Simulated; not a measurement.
## CdSe (Cadmoselite): the effect of functional

Crystal: CdSe (Cadmoselite).

```
CELL_PARAMETERS angstrom
4.27114 0.00000 0.00000
-2.13557 3.69892 0.00000
0.00000 0.00000 6.97288
ATOMIC_POSITIONS crystal
Cd 0.66667 0.33333 0.50000
Cd 0.33333 0.66667 0.00000
Se 0.66667 0.33333 0.88500
Se 0.33333 0.66667 0.38500
```

The cell isn't the ideal one: volume scaled by 0.98.

Alike in all runs:

```yaml
Program: an electronic-structure code
Task: single point
Potentials_or_basis: all-electron LAPW, scalar-relativistic
Cutoff: 262 eV (chosen from the basis error)
Basis_error_allowed: 0.002 eV/atom
k_mesh: 7 × 7 × 4
Occupations: fermi-dirac, width 0.05 eV
Spin: no spin polarisation
```

```csv
functional,gap on the mesh (eV),pressure (GPa),largest force (eV/Å)
LDA,0.47,-0.7,0.27
PBEsol,0.62,1.3,0.29
r2SCAN,?,?,?
```

**Question.** What does the run with functional r2SCAN give?

**Answer.** gap on the mesh 1.25 eV; pressure 2.8 GPa; largest force 0.30 eV/Å.

Wall times with 4 atoms in the input: LDA single point, 27 s; PBEsol single point, 38 s; r2SCAN single point, 47 s. They ran on 2 threads of AMD EPYC 7R43 (Zen 3). Each time covers all that its run computed. The hosts were shared with other jobs. The program was a development build.
